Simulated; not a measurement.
## AcClO under changes of volume

One of the cells (21.740 Å³/atom); the others are scaled copies at fixed shape and fractional positions:

```
CELL_PARAMETERS angstrom
4.27815 0.00000 0.00000
0.00000 4.27815 0.00000
0.00000 0.00000 7.12689
ATOMIC_POSITIONS crystal
Ac 0.50000 0.00000 0.82000
Ac 0.00000 0.50000 0.18000
Cl 0.50000 0.00000 0.36000
Cl 0.00000 0.50000 0.64000
O 0.50000 0.50000 0.00000
O 0.00000 0.00000 0.00000
```

```yaml
Program: an electronic-structure code
Functional: PBE
Potentials_or_basis: built-in PAW earlier set
Cutoff: "590 eV (not typed: the program's choice for these potentials)"
k_mesh: 6 × 6 × 4
Occupations: fermi-dirac, width 0.05 eV
Spin: no spin polarisation
```

```tsv
volume (Å³/atom)	energy over the lowest point (meV/atom)	pressure (GPa)	gap on the mesh (eV)	largest force (eV/Å)
20.461	?	?	?	?
20.887	8.08	3.4	4.24	0.317
21.314	1.63	1.5	4.24	0.301
21.740	0.00	-0.2	4.23	0.434
22.166	2.71	-1.8	4.22	0.635
22.593	9.31	-3.2	4.21	0.822
```

Question: What does the run at 20.461 Å³/atom give?

Answer: Energy over the lowest point 19.89 meV/atom; pressure 5.5 GPa; gap on the mesh 4.24 eV; largest force 0.335 eV/Å.

Worked out: A Birch-Murnaghan fit of order 3 (a polynomial in V^(-2/3)) to the other rows has its minimum at 21.68 Å³/atom with B0 = V·E''(V) = 84 GPa and B' = 4.5 at fixed shape and positions, which overstates the stiffness. It gives 19.89 meV/atom at 20.461 Å³/atom, against the run's 19.89, and -dE/dV = 5.5 GPa, against 5.5. A straight line through the other rows of the gap, of slope -0.407 eV per unit of ln V, extrapolates to 4.25 eV, against the run's 4.24.

Energies are extrapolated to zero smearing.

Caveats: spin-orbit coupling is left out, which moves the levels of the heavy elements.

A mesh can miss the band edges.

Timing: 6 timed runs behind this (PBE single point; inputs of 6 atoms) took 12 to 17 s of wall time each (median 13 s), on 2 threads of Arm Neoverse V1. Launch command: `dft run input.yaml --threads 2 --pin off --max-ram 5120MiB --backend cpu --events-out ev --progress --plain --runs-dir out`. The hosts were shared, so the times are rough. The program was a development build.
